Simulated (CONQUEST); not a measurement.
The system is Te2Pd (Merenskyite).

```
Te Pd
1.0
     4.03650    0.00000    0.00000
     0.00000    5.12620    0.00000
     0.00000    0.00000    6.99142
Te Pd
4 2
Direct
  0.00000 0.75000 0.33333
  0.50000 0.75000 0.83333
  0.00000 0.25000 0.66667
  0.50000 0.25000 0.16667
  0.00000 0.00000 0.00000
  0.50000 0.00000 0.50000
```

* Program: CONQUEST 1.3
* Task: single point
* Functional: PBE
* Potentials or basis: PseudoDojo NC PBE, DZP, grid cutoff 120 Ha
* k mesh: 7 × 5 × 4
* Occupations: fermi-dirac, width 0.05 eV
* Spin: no spin polarisation

On this cell: pressure 9.7 GPa; largest force 1.415 eV/Å; band gap on the k mesh none (metal or under the smearing width).

The same run follows on a disturbed copy (atoms moved at random, drawn with an rms of 0.05 Å):

```xyz
6
Lattice="4.0365 0.0000 0.0000 0.0000 5.1262 0.0000 0.0000 0.0000 6.9914" Properties=species:S:1:pos:R:3 pbc="T T T"
Te    2.0003    3.8206    5.8654
Te    4.0186    3.8206    2.3696
Te    1.9615    1.3198    1.1832
Te    3.9797    1.3198    4.6789
Pd    2.0048    0.0462    3.4864
Pd    4.0231    0.0462    6.9821
```

Problem. What does the disturbed cell give?

Solution. The energy (extrapolated to zero smearing) moves by -16.9 meV/atom; pressure 8.4 GPa; largest force 1.315 eV/Å; band gap on the k mesh none (metal or under the smearing width).

Forces in eV/Å, atoms in the order of the input:
```
Te   0.036 -0.873 -0.295
Te   0.036 -0.873 -0.295
Te   0.288  1.272 -0.168
Te   0.288  1.272 -0.168
Pd  -0.353 -0.413  0.457
Pd  -0.353 -0.413  0.457
```

Stress tensor (GPa, compression positive):
```
8.71 0.64 0.50
0.64 7.97 0.34
0.50 0.34 8.64
```

Caveats: the box holds several primitive cells, so bands are folded and the points are those of the box's own zone; the cell's inner coordinates are idealised or old, which leaves forces on the atoms; the basis of atomic orbitals isn't converged, which shifts pressures, moduli and gaps.

Of two timed runs behind this (PBE single point), the shorter took 49 s of wall time and the longer 54 s, on one thread of AMD EPYC 9R45 (Zen 5). Launch command: `Conquest`. The hosts were shared with other jobs.
